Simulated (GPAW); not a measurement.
# HgSe (F-43m) in GPAW: settings compared, part 2 of 2

GPAW 26.7.0.

## Step 4: Relaxation of cell and atoms, PBEsol+D3(BJ), target pressure 2 GPa, at which the enthalpy is minimised

run.py

```python
from ase.calculators.mixing import SumCalculator
from ase.filters import FrechetCellFilter
from ase.io import read, write
from ase.optimize import LBFGS
from ase.units import GPa
from dftd3.ase import DFTD3
from gpaw import GPAW, PW, setup_paths

setup_paths.insert(0, '.')

atoms = read('HgSe.xyz')

calc = GPAW(mode=PW(600),
            xc='PBEsol',
            kpts={'size': (8, 8, 8), 'gamma': True},
            occupations={'name': 'fermi-dirac', 'width': 0.05},
            nbands=18,
            convergence={'density': 1e-05, 'forces': 0.0001},
            maxiter=150,
            txt='gpaw.txt')
atoms.calc = SumCalculator([calc, DFTD3(method='pbesol', damping='d3bj')])
opt = LBFGS(FrechetCellFilter(atoms, scalar_pressure=2 * GPa), trajectory='relax.traj', logfile='-')
done = opt.run(fmax=0.05, steps=60)
calc.write('gs.gpw')
write('result.traj', atoms)
print('Converged:', done)
print('Cell:', atoms.cell.cellpar().round(4))
print('Volume:', round(atoms.get_volume(), 4))
print(atoms.get_scaled_positions().round(5))
```

HgSe.xyz

```xyz
2
Lattice="0.0000000000 3.0390000000 3.0390000000 3.0390000000 0.0000000000 3.0390000000 3.0390000000 3.0390000000 0.0000000000" Properties=species:S:1:pos:R:3 pbc="T T T"
Hg     0.0000000000      0.0000000000      0.0000000000
Se     4.5585000000      4.5585000000      4.5585000000
```

Potentials or basis: PAW data sets generated in the run's folder for this functional, pw.

Run with:

```
$ gpaw-setup -f PBEsol Hg Se
$ OMP_NUM_THREADS=1 python run.py
```

Results (log left out):

| Quantity | Value |
| --- | --- |
| Free energy | -6.2134 eV |
| Relaxed volume | 27.20 Å³/atom |
| Relaxed cell | a = 4.253 Å, b = 4.253 Å, c = 4.253 Å, α = 60.00°, β = 60.00°, γ = 60.00° |
| Space group after relaxing (to 0.05 Å) | F-43m (No. 216) |
| Energy change on relaxing (the enthalpy is what falls) | +5.9 meV/atom |
| Ionic steps | 3 |
| Pressure after relaxing | 2.1 GPa |
| Band gap on the k mesh | none (metal or under the smearing width) |
| Dispersion energy per atom | -0.323 eV |

Step by step:
| step | energy change (eV) | largest force (eV/Å) | pressure (GPa) | volume (Å³) |
| --- | --- | --- | --- | --- |
| 1 | 0.0000 | 0.0000 | 0.13 | 56.13 |
| 2 | 0.0009 | 0.0000 | 0.54 | 55.74 |
| 3 | 0.0118 | 0.0000 | 2.07 | 54.40 |

Final structure:
```
Hg Se
1.0
     0.00000    3.00748    3.00748
     3.00748    0.00000    3.00748
     3.00748    3.00748    0.00000
Hg Se
1 1
Direct
  0.00000 0.00000 0.00000
  0.75000 0.75000 0.75000
```

Levels at points of the mesh, in eV from the Fermi level:
| k point | band 9 | band 10 | band 11 | band 12 | band 13 | band 14 |
| --- | --- | --- | --- | --- | --- | --- |
| (0.00, 0.00, 0.00) | -6.75 | -0.94 | -0.05 | -0.05 | -0.05 | 5.35 |
| (0.50, 0.50, 0.00) | -6.34 | -5.30 | -2.53 | -2.53 | 2.74 | 2.78 |
| (0.50, 0.50, 0.50) | -6.38 | -5.81 | -1.10 | -1.10 | 1.07 | 6.13 |

Caveat: the real-space grid changes only in steps as the cell moves; pairwise dispersion overbinds metals, which lowers pressure and volume.

## Step 5: Relaxation of cell and atoms, PBEsol+D4

run.py, as its differences from that of step 4:

```diff
@@ -3,5 +3,4 @@
 from ase.io import read, write
-from ase.optimize import LBFGS
-from ase.units import GPa
-from dftd3.ase import DFTD3
+from ase.optimize import BFGS
+from dftd4.ase import DFTD4
 from gpaw import GPAW, PW, setup_paths
@@ -10,3 +9,3 @@
 
-atoms = read('HgSe.xyz')
+atoms = read('POSCAR')
 
@@ -20,5 +19,5 @@
             txt='gpaw.txt')
-atoms.calc = SumCalculator([calc, DFTD3(method='pbesol', damping='d3bj')])
-opt = LBFGS(FrechetCellFilter(atoms, scalar_pressure=2 * GPa), trajectory='relax.traj', logfile='-')
-done = opt.run(fmax=0.05, steps=60)
+atoms.calc = SumCalculator([calc, DFTD4(method='pbesol')])
+opt = BFGS(FrechetCellFilter(atoms), trajectory='relax.traj', logfile='-')
+done = opt.run(fmax=0.01, steps=40)
 calc.write('gs.gpw')
```

POSCAR

```
HgSe
1.0
    0.0000000000      3.0390000000      3.0390000000
    3.0390000000      0.0000000000      3.0390000000
    3.0390000000      3.0390000000      0.0000000000
Hg Se
1 1
Direct
    0.0000000000      0.0000000000      0.0000000000
    0.7500000000      0.7500000000      0.7500000000
```

Potentials or basis: PAW data sets generated in the run's folder for this functional, pw.

Run with:

```
$ gpaw-setup -f PBEsol Hg Se
$ OMP_NUM_THREADS=1 python run.py
```

gpaw.txt:

```text
__  _  _
 | _ |_)|_||  |
 |__||  | ||/\| - 26.7.0

Input parameters:
  mode=PW(ecut=600.0),
  convergence={'density': 1e-05, 'forces': 0.0001},
  kpts=MonkhorstPack(size=(8, 8, 8), gamma=True),
  maxiter=150,
  nbands=18,
  occupations=Occupations(name='fermi-dirac', width=0.05),
  xc=XC(name='PBEsol')

Diagonalizing LCAO Hamiltonian
Converting LCAO to pw mode

                     Se

       Hg

Atoms  # Å, Bohr magnetons
|   | symbol |        x |        y |        z |    initial magnetic moments |
|---|--------|----------|----------|----------|-----------------------------|
| 0 |     Hg | 0.000000 | 0.000000 | 0.000000 | ( 0.0000,  0.0000,  0.0000) |
| 1 |     Se | 4.558500 | 4.558500 | 4.558500 | ( 0.0000,  0.0000,  0.0000) |

Unit cell  # Å
| periodic |        x |        y |        z |  lengths |    angles |
|----------|----------|----------|----------|----------|-----------|
|      yes | 0.000000 | 3.039000 | 3.039000 | 4.297795 | 60.000000 |
|      yes | 3.039000 | 0.000000 | 3.039000 | 4.297795 | 60.000000 |
|      yes | 3.039000 | 3.039000 | 0.000000 | 4.297795 | 60.000000 |

Number of symmetries: 24
Symmetry operations  # r_c * U_cc + t_c -> r_c
|    | kind |            matrix            |
|----|------|------------------------------|
|  0 |  E   |  1, 0, 0,  0, 1, 0,  0, 0, 1 |
|  1 |  σ   |  1, 0, 0,  0, 0, 1,  0, 1, 0 |
|  2 |  σ   |  1, 0,-1,  0, 1,-1,  0, 0,-1 |
|  3 |  C3  |  1, 0,-1,  0, 0,-1,  0, 1,-1 |
|  4 |  C3  |  1,-1, 0,  0,-1, 1,  0,-1, 0 |
|  5 |  σ   |  1,-1, 0,  0,-1, 0,  0,-1, 1 |
|  6 |  σ   |  0, 1, 0,  1, 0, 0,  0, 0, 1 |
|  7 |  C3  |  0, 1, 0,  0, 0, 1,  1, 0, 0 |
|  8 |  C2  |  0, 1,-1,  1, 0,-1,  0, 0,-1 |
|  9 |  S4  |  0, 1,-1,  0, 0,-1,  1, 0,-1 |
| 10 |  C3  |  0, 0, 1,  1, 0, 0,  0, 1, 0 |
| 11 |  σ   |  0, 0, 1,  0, 1, 0,  1, 0, 0 |
| 12 |  S4  |  0, 0,-1,  1, 0,-1,  0, 1,-1 |
| 13 |  C3  |  0, 0,-1,  0, 1,-1,  1, 0,-1 |
| 14 |  S4  |  0,-1, 1,  1,-1, 0,  0,-1, 0 |
| 15 |  C2  |  0,-1, 1,  0,-1, 0,  1,-1, 0 |
| 16 |  C3  |  0,-1, 0,  1,-1, 0,  0,-1, 1 |
| 17 |  S4  |  0,-1, 0,  0,-1, 1,  1,-1, 0 |
| 18 |  S4  | -1, 1, 0, -1, 0, 1, -1, 0, 0 |
| 19 |  C3  | -1, 1, 0, -1, 0, 0, -1, 0, 1 |
| 20 |  C3  | -1, 0, 1, -1, 1, 0, -1, 0, 0 |
| 21 |  S4  | -1, 0, 1, -1, 0, 0, -1, 1, 0 |
| 22 |  σ   | -1, 0, 0, -1, 1, 0, -1, 0, 1 |
| 23 |  C2  | -1, 0, 0, -1, 0, 1, -1, 1, 0 |
[... 185 lines left out ...]
No gap
No difference between direct/indirect transitions

Stress tensor  # eV/Ang^3
|         x |         y |         z |
|-----------|-----------|-----------|
| -0.011871 | -0.000000 |  0.000000 |
| -0.000000 | -0.011871 |  0.000000 |
|  0.000000 |  0.000000 | -0.011871 |

Forces  # eV/Ang
|        x |        y |        z |
|----------|----------|----------|
|  0.00000 |  0.00000 |  0.00000 |  # Hg   0
| -0.00000 | -0.00000 | -0.00000 |  # Se   1

Diagonalizing LCAO Hamiltonian
Converting LCAO to pw mode

                     Se

       Hg

Atoms  # Å, Bohr magnetons
|   | symbol |        x |        y |        z |    initial magnetic moments |
|---|--------|----------|----------|----------|-----------------------------|
| 0 |     Hg | 0.000000 | 0.000000 | 0.000000 | ( 0.0000,  0.0000,  0.0000) |
| 1 |     Se | 4.563070 | 4.563070 | 4.563070 | ( 0.0000,  0.0000,  0.0000) |

Unit cell  # Å
| periodic |         x |         y |         z |  lengths |    angles |
|----------|-----------|-----------|-----------|----------|-----------|
|      yes | -0.000000 |  3.042047 |  3.042047 | 4.302104 | 60.000003 |
|      yes |  3.042047 | -0.000000 |  3.042047 | 4.302104 | 60.000003 |
|      yes |  3.042047 |  3.042047 | -0.000000 | 4.302104 | 60.000003 |

Number of symmetries: 6
Symmetry operations  # r_c * U_cc + t_c -> r_c
|   | kind |            matrix            |
|---|------|------------------------------|
| 0 |  E   |  1, 0, 0,  0, 1, 0,  0, 0, 1 |
| 1 |  σ   |  1, 0, 0,  0, 0, 1,  0, 1, 0 |
| 2 |  σ   |  0, 1, 0,  1, 0, 0,  0, 0, 1 |
| 3 |  C3  |  0, 1, 0,  0, 0, 1,  1, 0, 0 |
| 4 |  C3  |  0, 0, 1,  1, 0, 0,  0, 1, 0 |
| 5 |  σ   |  0, 0, 1,  0, 1, 0,  1, 0, 0 |

BZ-sampling:
  Number of BZ points: 512
  Number of IBZ points: 65

  Monkhorst-Pack size: [8, 8, 8]
  Monkhorst-Pack shift: [0.0625, 0.0625, 0.0625]

K-points  # in reciprocal-cell coordinates
|     |                                coordinates |     weight |
|-----|--------------------------------------------|------------|
|   0 | (  0.00000000,   0.00000000,   0.00000000) | 0.00195312 |
|   1 | (  0.12500000,   0.00000000,  -0.12500000) | 0.01171875 |
|   2 | (  0.12500000,   0.00000000,   0.00000000) | 0.01171875 |
|   3 | (  0.12500000,   0.12500000,  -0.12500000) | 0.01171875 |
|   4 | (  0.12500000,   0.12500000,   0.00000000) | 0.01171875 |
|   5 | (  0.12500000,   0.12500000,   0.12500000) | 0.00390625 |
|   6 | (  0.25000000,  -0.12500000,  -0.12500000) | 0.01171875 |
|   7 | (  0.25000000,   0.00000000,  -0.25000000) | 0.01171875 |
|   8 | (  0.25000000,   0.00000000,  -0.12500000) | 0.02343750 |
|   9 | (  0.25000000,   0.00000000,   0.00000000) | 0.01171875 |
| ... |                                            |            |
|  64 | (  0.50000000,   0.50000000,   0.50000000) | 0.00195312 |
[... 162 lines left out ...]
No gap
No difference between direct/indirect transitions

Stress tensor  # eV/Ang^3
|         x |         y |         z |
|-----------|-----------|-----------|
| -0.010739 | -0.000000 | -0.000000 |
| -0.000000 | -0.010739 | -0.000000 |
| -0.000000 | -0.000000 | -0.010739 |

Forces  # eV/Ang
|       x |       y |       z |
|---------|---------|---------|
| 0.00000 | 0.00000 | 0.00000 |  # Hg   0
| 0.00000 | 0.00000 | 0.00000 |  # Se   1

Interpolating wave functions to new cell

                     Se

       Hg

Atoms  # Å, Bohr magnetons
|   | symbol |        x |        y |        z |    initial magnetic moments |
|---|--------|----------|----------|----------|-----------------------------|
| 0 |     Hg | 0.000000 | 0.000000 | 0.000000 | ( 0.0000,  0.0000,  0.0000) |
| 1 |     Se | 4.579603 | 4.579603 | 4.579603 | ( 0.0000,  0.0000,  0.0000) |

Unit cell  # Å
| periodic |        x |        y |        z |  lengths |    angles |
|----------|----------|----------|----------|----------|-----------|
|      yes | 0.000000 | 3.053068 | 3.053068 | 4.317691 | 59.999992 |
|      yes | 3.053068 | 0.000000 | 3.053068 | 4.317691 | 59.999992 |
|      yes | 3.053068 | 3.053068 | 0.000000 | 4.317691 | 59.999992 |

Number of symmetries: 6
Symmetry operations  # r_c * U_cc + t_c -> r_c
|   | kind |            matrix            |
|---|------|------------------------------|
| 0 |  E   |  1, 0, 0,  0, 1, 0,  0, 0, 1 |
| 1 |  σ   |  1, 0, 0,  0, 0, 1,  0, 1, 0 |
| 2 |  σ   |  0, 1, 0,  1, 0, 0,  0, 0, 1 |
| 3 |  C3  |  0, 1, 0,  0, 0, 1,  1, 0, 0 |
| 4 |  C3  |  0, 0, 1,  1, 0, 0,  0, 1, 0 |
| 5 |  σ   |  0, 0, 1,  0, 1, 0,  1, 0, 0 |

BZ-sampling:
  Number of BZ points: 512
  Number of IBZ points: 65

  Monkhorst-Pack size: [8, 8, 8]
  Monkhorst-Pack shift: [0.0625, 0.0625, 0.0625]

K-points  # in reciprocal-cell coordinates
|     |                                coordinates |     weight |
|-----|--------------------------------------------|------------|
|   0 | (  0.00000000,   0.00000000,   0.00000000) | 0.00195312 |
|   1 | (  0.12500000,   0.00000000,  -0.12500000) | 0.01171875 |
|   2 | (  0.12500000,   0.00000000,   0.00000000) | 0.01171875 |
|   3 | (  0.12500000,   0.12500000,  -0.12500000) | 0.01171875 |
|   4 | (  0.12500000,   0.12500000,   0.00000000) | 0.01171875 |
|   5 | (  0.12500000,   0.12500000,   0.12500000) | 0.00390625 |
|   6 | (  0.25000000,  -0.12500000,  -0.12500000) | 0.01171875 |
|   7 | (  0.25000000,   0.00000000,  -0.25000000) | 0.01171875 |
|   8 | (  0.25000000,   0.00000000,  -0.12500000) | 0.02343750 |
|   9 | (  0.25000000,   0.00000000,   0.00000000) | 0.01171875 |
| ... |                                            |            |
|  64 | (  0.50000000,   0.50000000,   0.50000000) | 0.00195312 |
[... 103 lines left out ...]
convergence criteria:
- Maximum integral of absolute [dens]ity change: 1e-05 electrons / valence electron
- Maximum change in the atomic [forces] across last 2 cycles: 0.0001 eV/Ang OR
Maximum error relative to the maximum force is below inf
- Maximum [total energy] change in last 3 cyles: 0.0005 eV / valence electron
- Maximum integral of absolute [eigenst]ate change: 4e-08 eV^2 / valence electron
maximum number of iterations: 150

SCF iterations
|iter     | |      energy | eigst |  dens |force |
|---------|-|-------------|-------|-------|------|
|iter:   1| |   -5.614688 | -2.06 |       |      |
|iter:   2| |   -5.613068 | -3.65 | -2.12 |      |
|iter:   3| |   -5.605874c| -3.81 | -2.17 |      |
|iter:   4| |   -5.605866c| -4.89 | -2.94 |      |
|iter:   5| |   -5.605911c| -5.05 | -3.25 |      |
|iter:   6| |   -5.605912c| -6.18 | -4.12 |      |
|iter:   7| |   -5.605913c| -7.17 | -4.64 |      |
|iter:   8| |   -5.605913c| -7.54c| -4.93 |      |
|iter:   9| |   -5.605913c| -8.33c| -5.78c|      |
|iter:  10| |   -5.605913c| -9.47c| -6.36c|-6.23c|

Converged in 10 steps
Energy contributions relative to reference atoms: (reference = -599068.620163)

Energy contributions:
  Kinetic:          29.524090
  Coulomb:         -24.549903
  Zero:             -2.220711
  External:          0.000000
  Xc:               -8.359085
  Entropy:          -0.000607
  Spinorbit:         0.000000
  ----------------------------
  Free energy:      -5.606217
  Extrapolated:     -5.605913

dipole moment: (-17.640126, -17.640126, -17.640126)  # |e|*Ang
[... 21 lines left out ...]
No gap
No difference between direct/indirect transitions

Stress tensor  # eV/Ang^3
|         x |         y |         z |
|-----------|-----------|-----------|
| -0.006786 | -0.000000 | -0.000000 |
| -0.000000 | -0.006786 | -0.000000 |
| -0.000000 | -0.000000 | -0.006786 |

Forces  # eV/Ang
|        x |        y |        z |
|----------|----------|----------|
| -0.00000 | -0.00000 | -0.00000 |  # Hg   0
|  0.00000 |  0.00000 |  0.00000 |  # Se   1

# Writing to gs.gpw (mode='')
```

What came out:

```
Free energy                            : -6.0132 eV
Relaxed volume                         : 28.46 Å³/atom
Relaxed cell                           : a = 4.318 Å, b = 4.318 Å, c = 4.318 Å, α = 60.00°, β = 60.00°, γ = 60.00°
Space group after relaxing (to 0.05 Å) : F-43m (No. 216)
Energy gained by relaxing              : 1.0 meV/atom
Ionic steps                            : 3
Pressure after relaxing                : 0.0 GPa
Band gap on the k mesh                 : none (metal or under the smearing width)
Dispersion energy per atom             : -0.203 eV
```

The path:
```tsv
step	energy change (eV)	largest force (eV/Å)	pressure (GPa)	volume (Å³)
1	0.0000	0.0000	0.80	56.13
2	-0.0008	0.0000	0.63	56.30
3	-0.0021	0.0000	0.01	56.92
```

Final structure:
```yaml
crystal:
  lattice:
    - [0.00000, 3.05307, 3.05307]
    - [3.05307, 0.00000, 3.05307]
    - [3.05307, 3.05307, 0.00000]
  atoms:
    - { symbol: Hg, position: [0.00000, 0.00000, 0.00000] }
    - { symbol: Se, position: [0.75000, 0.75000, 0.75000] }
```

Caveat: the real-space grid changes only in steps as the cell moves; pairwise dispersion overbinds metals, which lowers pressure and volume. The run has no spin-orbit coupling, so splittings on Hg are missing.

## Step 6: Summary

```csv
task,level,potentials or basis,cell,k mesh,cutoff (eV),maxiter,optimizer,fmax,max steps,target pressure,other keys,gap on the mesh (eV),pressure (GPa)
single point,PBE,"GPAW PAW data sets (gpaw-data 1.2.1), pw",as given,6 × 6 × 6,500,50,-,-,-,-,"several, not listed",none,5.0
relaxation of cell and atoms,PBEsol+D3(BJ),"PAW data sets generated in the run's folder for this functional, pw",relaxed to 2 GPa,8 × 8 × 8,600,150,LBFGS,0.05 eV/Å,60,2 GPa,-,none,2.1
relaxation of cell and atoms,PBEsol+D4,"PAW data sets generated in the run's folder for this functional, pw",relaxed,8 × 8 × 8,600,150,BFGS,0.01 eV/Å,40,-,-,none,0.0
```

Alike in all rows: no spin polarisation; smearing fermi-dirac 0.05 eV.

Caveats: the real-space grid changes only in steps as the cell moves (some runs); pairwise dispersion overbinds metals, which lowers pressure and volume (some runs); the cutoff is short for stress and forces, so pressures can be off by a GPa or more (some runs).

Total energies depend on the potentials used, so only differences within one code and one set of settings carry meaning.
